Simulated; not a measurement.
# TaRu, one cell by several methods

```
CELL_PARAMETERS angstrom
3.18700 0.00000 0.00000
0.00000 3.18700 0.00000
0.00000 0.00000 3.18700
ATOMIC_POSITIONS crystal
Ta 0.50000 0.50000 0.50000
Ru 0.00000 0.00000 0.00000
```

Atoms are numbered in the order listed.

The cell comes from COD entry 1537690, which wasn't checked; take it as a given geometry.

Spin polarisation is left out, and whether a magnetic state lies lower isn't shown here.

No spin–orbit coupling, which matters for the heavy atoms here.

Levels of theory: DFT, PBE, PAW with the program's default frozen-core files, scalar-relativistic; DFT, PBE, all-electron PAW with datasets made for the crystal, scalar-relativistic; DFT, PBE, all-electron LAPW, scalar-relativistic.

For PAW: a Γ-centred 13×13×13 k mesh, Fermi–Dirac smearing of 0.03 eV, cutoff 420 eV, no spin polarisation. The crystal-made all-electron datasets (AE datasets) take a cutoff of 260 eV at this cell. LAPW targets a basis error of 0.25 meV/atom. The runs share mesh, smearing and spin set-up. Plane-wave (PAW) pressures include the program's estimate of the Pulay term.

Stress and pressure are positive in compression.

Levels count from the Fermi level.

```tsv
quantity	PAW	AE datasets	LAPW
pressure (GPa)	-3.21	-3.10	-3.10
highest filled level at Γ (eV)	-2.367	-2.367	-2.367
lowest empty level at Γ (eV)	0.962	0.963	0.963
highest filled level at R (eV)	-0.307	-0.307	-0.307
lowest empty level at R (eV)	4.179	4.180	4.180
highest filled level at X (eV)	-0.041	-0.042	-0.042
```

PAW's pressure differs from the LAPW value by -0.11 GPa. Datasets made for the crystal and LAPW share parts of one code, so their agreement isn't an independent check.

Run times: 3 timed runs behind this (inputs of 2 atoms) needed 19 to 45 s of wall time each, on one thread (processor not recorded). The program was a development build.
